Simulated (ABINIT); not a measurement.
BiClO:

```
Bi Cl O
1.0
     3.88551    0.00000    0.00000
     0.00000    3.88551    0.00000
     0.00000    0.00000    7.34890
Bi Cl O
2 2 2
Direct
  0.00000 0.50000 0.67096
  0.50000 0.00000 0.32904
  0.50000 0.00000 0.85280
  0.00000 0.50000 0.14720
  0.50000 0.50000 0.50000
  0.00000 0.00000 0.50000
```

Base run:

```yaml
Program: ABINIT 10.8.3 (patched build)
Functional: PBE
Potentials_or_basis: JTH PAW PBE v2.0
Cutoff: 680 eV
k_mesh: 6 × 6 × 3
Occupations: fermi-dirac, width 0.05 eV
Spin: no spin polarisation
```

Its results: band gap on the k mesh 2.80 eV, indirect (least direct gap 3.17 eV); pressure 3.6 GPa; largest force 0.317 eV/Å.

**Question.** After a change of settings the same cell gave: band gap on the k mesh 2.70 eV, indirect (least direct gap 3.07 eV); pressure -0.6 GPa; largest force 0.109 eV/Å. Which change was it?
A. functional from PBE to PBEsol
B. k mesh from 6 × 6 × 3 to 4 × 4 × 2
C. k mesh from 6 × 6 × 3 to 3 × 3 × 2

**Answer.** A.

PBEsol binds more tightly than PBE, so the same cell stands under less pressure.

Caveats: spin-orbit coupling is left out, which as a rule narrows the gap of such compounds by several tenths of an eV; an odd mesh through Γ misses points on the zone boundary, where band edges often lie; the PAW data sets were made with another functional, which shifts forces and pressure a little (some runs).

Time and hardware: 7 timed runs behind this (inputs of 6 atoms) needed 67 s to 4.1 min of wall time each (median 2.1 min), on one thread of Arm Neoverse V1. Among them: PBE single point (3 runs), 67 s to 3.7 min each; PBEsol single point (3 runs), 88 s to 4.1 min each. Launch command: `abinit run.abi > log 2>&1`. This isn't a like-for-like benchmark. The hosts were shared, so the times are rough.
